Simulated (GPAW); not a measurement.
# CaSi2 (P6/mmm) in GPAW: convergence with bands over the usual count

Aim: find how far bands over the usual count must go before the results for CaSi2 settle, at LDA. This setting moves, with any that are tied to it; all else stays.

All numbers are computed with GPAW 26.7.0; they aren't measurements. Logs are shortened: lines on timing, memory, paths and dates and some standing lists are left out, and cuts for length are marked. The log counts tension as positive stress, the text compression.

## Step 1: The structure

The structure is hexagonal, space group P6/mmm (No. 191). The conventional cell has a = 4.103 Å, b = 4.103 Å, c = 4.211 Å, α = 90.00°, β = 90.00°, γ = 120.00°. Around Ca (site symmetry 6/mmm) lie 12 Si at 3.17 Å. Around Si (site symmetry -6m2) lie 3 Si at 2.37 Å.

Measurements of this composition are mostly on another form, of space group No. 166.

## Step 2: With bands over the usual count 0.72

Input file run.py:

```python
from ase.dft.bandgap import bandgap
from ase.io import read, write
from ase.units import GPa
from gpaw import GPAW, PW

atoms = read('POSCAR')

calc = GPAW(mode=PW(600),
            xc='LDA',
            kpts={'size': (6, 6, 5), 'gamma': True},
            occupations={'name': 'fermi-dirac', 'width': 0.05},
            nbands=14,
            convergence={'density': 1e-05, 'energy': 1e-05},
            maxiter=100,
            txt='gpaw.txt')
atoms.calc = calc
energy = atoms.get_potential_energy()
forces = atoms.get_forces()
stress = atoms.get_stress()
calc.write('gs.gpw')
write('result.traj', atoms)
print(f'Energy: {energy:.6f} eV')
print('Forces (eV/A):')
print(forces.round(4))
print('Stress (GPa):', (stress / GPa).round(3))
print('Fermi level:', round(calc.get_fermi_level(), 4), 'eV')
print(f'Gap: {bandgap(calc)[0]:.4f} eV, direct: {bandgap(calc, direct=True)[0]:.4f} eV')
```

Input file POSCAR:

```
CaSi2
1.0
    4.1027082805      0.0000000000      0.0000000000
   -2.0513541402      3.5530495952      0.0000000000
    0.0000000000      0.0000000000      4.2112500000
Ca Si
1 2
Direct
    0.0000000000      0.0000000000      0.0000000000
    0.6666666667      0.3333333333      0.5000000000
    0.3333333333      0.6666666667      0.5000000000
```

Potentials or basis: the program's PAW data sets (release 1.2.1) made for this functional, pw.

Command:

```
$ OMP_NUM_THREADS=1 python run.py
```

gpaw.txt:

```text
__  _  _
 | _ |_)|_||  |
 |__||  | ||/\| - 26.7.0

Input parameters:
  mode=PW(ecut=600.0),
  convergence={'density': 1e-05, 'energy': 1e-05},
  kpts=MonkhorstPack(size=(6, 6, 5), gamma=True),
  maxiter=100,
  nbands=14,
  occupations=Occupations(name='fermi-dirac', width=0.05),
  xc=XC(name='LDA')

Diagonalizing LCAO Hamiltonian
Converting LCAO to pw mode

         Si  Si

       Ca

Atoms  # Å, Bohr magnetons
|   | symbol |         x |        y |        z |    initial magnetic moments |
|---|--------|-----------|----------|----------|-----------------------------|
| 0 |     Ca |  0.000000 | 0.000000 | 0.000000 | ( 0.0000,  0.0000,  0.0000) |
| 1 |     Si |  2.051354 | 1.184350 | 2.105625 | ( 0.0000,  0.0000,  0.0000) |
| 2 |     Si | -0.000000 | 2.368700 | 2.105625 | ( 0.0000,  0.0000,  0.0000) |

Unit cell  # Å
| periodic |         x |        y |        z |  lengths |     angles |
|----------|-----------|----------|----------|----------|------------|
|      yes |  4.102708 | 0.000000 | 0.000000 | 4.102708 |  90.000000 |
|      yes | -2.051354 | 3.553050 | 0.000000 | 4.102708 |  90.000000 |
|      yes |  0.000000 | 0.000000 | 4.211250 | 4.211250 | 120.000000 |

Number of symmetries: 24
Symmetry operations  # r_c * U_cc + t_c -> r_c
|    | kind |            matrix            |
|----|------|------------------------------|
|  0 |  σ   |  1, 1, 0,  0,-1, 0,  0, 0, 1 |
|  1 |  C2  |  1, 1, 0,  0,-1, 0,  0, 0,-1 |
|  2 |  C6  |  1, 1, 0, -1, 0, 0,  0, 0, 1 |
|  3 |  S6  |  1, 1, 0, -1, 0, 0,  0, 0,-1 |
|  4 |  E   |  1, 0, 0,  0, 1, 0,  0, 0, 1 |
|  5 |  σ   |  1, 0, 0,  0, 1, 0,  0, 0,-1 |
|  6 |  σ   |  1, 0, 0, -1,-1, 0,  0, 0, 1 |
|  7 |  C2  |  1, 0, 0, -1,-1, 0,  0, 0,-1 |
|  8 |  σ   |  0, 1, 0,  1, 0, 0,  0, 0, 1 |
|  9 |  C2  |  0, 1, 0,  1, 0, 0,  0, 0,-1 |
| 10 |  C3  |  0, 1, 0, -1,-1, 0,  0, 0, 1 |
| 11 |  S3  |  0, 1, 0, -1,-1, 0,  0, 0,-1 |
| 12 |  C6  |  0,-1, 0,  1, 1, 0,  0, 0, 1 |
| 13 |  S6  |  0,-1, 0,  1, 1, 0,  0, 0,-1 |
| 14 |  σ   |  0,-1, 0, -1, 0, 0,  0, 0, 1 |
| 15 |  C2  |  0,-1, 0, -1, 0, 0,  0, 0,-1 |
| 16 |  σ   | -1, 0, 0,  1, 1, 0,  0, 0, 1 |
[... 123 lines left out ...]
  Fermi-Dirac:
    width: 0.0500  # eV

poisson solver:
  ecut: 4800.0  # eV

xc functional:
  name: None

convergence criteria:
- Maximum integral of absolute [dens]ity change: 1e-05 electrons / valence electron
- Maximum [total energy] change in last 3 cyles: 1e-05 eV / valence electron
- Maximum integral of absolute [eigenst]ate change: 4e-08 eV^2 / valence electron
maximum number of iterations: 100

SCF iterations
|iter     | |      energy | eigst |  dens |
|---------|-|-------------|-------|-------|
|iter:   1| |  -15.225621 | +0.26 |       |
|iter:   2| |  -15.411918 | -0.92 | -1.24 |
|iter:   3| |  -15.414437 | -2.47 | -1.30 |
|iter:   4| |  -15.408075 | -3.06 | -1.46 |
|iter:   5| |  -15.404969 | -3.52 | -1.83 |
|iter:   6| |  -15.402682 | -4.02 | -2.23 |
|iter:   7| |  -15.401961 | -4.47 | -2.54 |
|iter:   8| |  -15.401638 | -4.78 | -2.80 |
|iter:   9| |  -15.401524 | -5.02 | -3.12 |
|iter:  10| |  -15.401515c| -6.15 | -3.84 |
|iter:  11| |  -15.401515c| -7.97c| -4.96 |
|iter:  12| |  -15.401515c| -8.82c| -5.35c|

Converged in 12 steps
Energy contributions relative to reference atoms: (reference = -34183.839220)

Energy contributions:
  Kinetic:          13.305854
  Coulomb:          -7.886044
  Zero:             -0.651714
  External:          0.000000
  Xc:              -20.165924
  Entropy:          -0.007375
  Spinorbit:         0.000000
  ----------------------------
  Free energy:     -15.405203
  Extrapolated:    -15.401515

dipole moment: (-6.792471, -11.764905, -13.944347)  # |e|*Ang

Fermi level: 6.492
Eigenvalues  # (at kpt = [0.000, 0.000, 0.000])
| band index |      eig [eV] | occ [0-2] |
|------------|---------------|-----------|
|          0 |       -33.989 |     2.000 |
|        ... |               |           |
|          2 |       -15.268 |     2.000 |
|          3 |       -15.268 |     2.000 |
|          4 |        -5.146 |     2.000 |
|          5 |         3.764 |     2.000 |
|          6 |         3.764 |     2.000 |
|          7 |         4.093 |     2.000 |
|          8 |         5.540 |     2.000 |
|          9 |         6.250 |     1.984 |
|         10 |         7.765 |     0.000 |
|         11 |         7.765 |     0.000 |
|         12 |        10.397 |     0.000 |
|         13 |        10.569 |     0.000 |

No gap
No difference between direct/indirect transitions

Forces  # eV/Ang
|        x |        y |       z |
|----------|----------|---------|
|  0.00000 | -0.00000 | 0.00000 |  # Ca   0
|  0.00000 |  0.00000 | 0.00000 |  # Si   1
| -0.00000 |  0.00000 | 0.00000 |  # Si   2

Stress tensor  # eV/Ang^3
|         x |         y |        z |
|-----------|-----------|----------|
|  0.019618 | -0.000000 | 0.000000 |
| -0.000000 |  0.019618 | 0.000000 |
|  0.000000 |  0.000000 | 0.014780 |

# Writing to gs.gpw (mode='')
```

stdout:

```text
Energy: -15.401515 eV
Forces (eV/A):
[[ 0. -0.  0.]
 [ 0.  0.  0.]
 [-0.  0.  0.]]
Stress (GPa): [ 3.143  3.143  2.368  0.     0.    -0.   ]
Fermi level: 6.4921 eV
Gap: 0.0000 eV, direct: 0.0000 eV
```

It took 14 s on 1 thread of Arm Neoverse V1, shared host; peak memory 0.15 GiB.

What came out:

```
Free energy            : -15.4052 eV
Pressure               : -2.9 GPa
Band gap on the k mesh : none (metal or under the smearing width)
```

## Step 3: With bands over the usual count 0.8

Edit run.py of step 2 so:

```diff
@@ -11,3 +11,3 @@
             occupations={'name': 'fermi-dirac', 'width': 0.05},
-            nbands=14,
+            nbands=15,
             convergence={'density': 1e-05, 'energy': 1e-05},
```

POSCAR is that of step 2.

Potentials or basis: the program's PAW data sets (release 1.2.1) made for this functional, pw.

Command:

```
$ OMP_NUM_THREADS=1 python run.py
```

Wall time 15 s (1 thread of Arm Neoverse V1, shared host); peak memory 0.16 GiB.

The run converged. Its results:

* Free energy: -15.4052 eV
* Pressure: -2.9 GPa
* Band gap on the k mesh: none (metal or under the smearing width)

## Step 4: With bands over the usual count 0.9

Edit run.py of step 3 so:

```diff
@@ -11,3 +11,3 @@
             occupations={'name': 'fermi-dirac', 'width': 0.05},
-            nbands=15,
+            nbands=17,
             convergence={'density': 1e-05, 'energy': 1e-05},
```

POSCAR is that of step 3.

Command:

```
$ OMP_NUM_THREADS=1 python run.py
```

Run time: 16 s. Hardware: 1 thread of Arm Neoverse V1, shared host; peak memory 0.16 GiB.

The run converged. Its results:

* Free energy: -15.4052 eV
* Pressure: -2.9 GPa
* Band gap on the k mesh: none (metal or under the smearing width)

## Step 5: With bands over the usual count 1

Edit run.py of step 4 so:

```diff
@@ -11,3 +11,3 @@
             occupations={'name': 'fermi-dirac', 'width': 0.05},
-            nbands=17,
+            nbands=19,
             convergence={'density': 1e-05, 'energy': 1e-05},
```

POSCAR is that of step 4.

Command:

```
$ OMP_NUM_THREADS=1 python run.py
```

It took 18 s on 1 thread of Arm Neoverse V1, shared host; peak memory 0.16 GiB.

Results (log left out):

```yaml
Free_energy: -15.4052 eV
Pressure: -2.9 GPa
Band_gap_on_the_k_mesh: none (metal or under the smearing width)
```

## Step 6: With bands over the usual count 1.3

Edit run.py of step 5 so:

```diff
@@ -11,3 +11,3 @@
             occupations={'name': 'fermi-dirac', 'width': 0.05},
-            nbands=19,
+            nbands=24,
             convergence={'density': 1e-05, 'energy': 1e-05},
```

POSCAR is that of step 5.

Potentials or basis: the program's PAW data sets (release 1.2.1) made for this functional, pw.

Command:

```
$ OMP_NUM_THREADS=1 python run.py
```

Run time: 21 s. Hardware: 1 thread of Arm Neoverse V1, shared host; peak memory 0.16 GiB.

Results (log left out):

```
Free energy            : -15.4052 eV
Pressure               : -2.9 GPa
Band gap on the k mesh : none (metal or under the smearing width)
```

## Step 7: With bands over the usual count 1.7

Edit run.py of step 6 so:

```diff
@@ -11,3 +11,3 @@
             occupations={'name': 'fermi-dirac', 'width': 0.05},
-            nbands=24,
+            nbands=32,
             convergence={'density': 1e-05, 'energy': 1e-05},
```

POSCAR is that of step 6.

Command:

```
$ OMP_NUM_THREADS=1 python run.py
```

It took 26 s on 1 thread of Arm Neoverse V1, shared host; peak memory 0.17 GiB.

The run converged. Its results:

* Free energy: -15.4052 eV
* Pressure: -2.9 GPa
* Band gap on the k mesh: none (metal or under the smearing width)

## Step 8: With bands over the usual count 2.5

Edit run.py of step 7 so:

```diff
@@ -11,3 +11,3 @@
             occupations={'name': 'fermi-dirac', 'width': 0.05},
-            nbands=32,
+            nbands=46,
             convergence={'density': 1e-05, 'energy': 1e-05},
```

POSCAR is that of step 7.

Command:

```
$ OMP_NUM_THREADS=1 python run.py
```

Run time: 45 s. Hardware: 1 thread of Arm Neoverse V1, shared host; peak memory 0.18 GiB.

It converged, with:

- Free energy: -15.4052 eV
- Pressure: -2.9 GPa
- Band gap on the k mesh: none (metal or under the smearing width)

## Step 9: Summary

```csv
bands over the usual count,"energy less the tightest run, at zero smearing (meV/atom)",SCF cycles,CPU time (s),peak memory (GiB)
0.72,0.00,12,14,0.15
0.8,0.00,12,15,0.16
0.9,0.00,12,16,0.16
1,0.00,12,18,0.16
1.3,0.00,11,21,0.16
1.7,0.00,10,26,0.17
2.5,0.00,12,45,0.18
```

Against the tightest run, the energy stays within 1 meV/atom from 0.72 on. The tightest run that finished is the yardstick and may itself not be fully converged.
